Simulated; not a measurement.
# NiPt: the effect of functional

Crystal: NiPt.

```xyz
2
Lattice="1.3353 0.7709 4.1725 -1.3353 0.7709 4.1725 0.0000 -1.5419 4.1725" Properties=species:S:1:pos:R:3 pbc="T T T"
Pt    0.0000    0.0000    6.2587
Ni    0.0000    0.0000    0.0000
```

The cell comes from a database or a generator and needn't be the stable form of this composition.

The cell isn't the ideal one: volume scaled by 0.96.

Alike in all runs:

```yaml
Program: an electronic-structure code
Task: single point
Potentials_or_basis: all-electron LAPW, scalar-relativistic
Cutoff: 299 eV (chosen from the basis error)
Basis_error_allowed: 0.001 eV/atom
k_mesh: 11 × 11 × 11
Occupations: fermi-dirac, width 0.05 eV
Spin: collinear spin, ferromagnetic start
Starting_moments: "[0.0, 1.0] μB"
```

| functional | pressure (GPa) | moment (μB) |
| --- | --- | --- |
| LDA | -4.0 | 0.97 |
| PBEsol | ? | ? |
| r2SCAN | 9.9 | 1.11 |

Q: What does the run with functional PBEsol give?

A: Pressure 2.5 GPa; moment 1.01 μB.

Run times: 3 timed runs behind this (inputs of 2 atoms) took 60 to 96 s of wall time each, on 2 threads of Arm Neoverse V1 or Arm Neoverse V2. The hosts were shared, and the program was a development build.
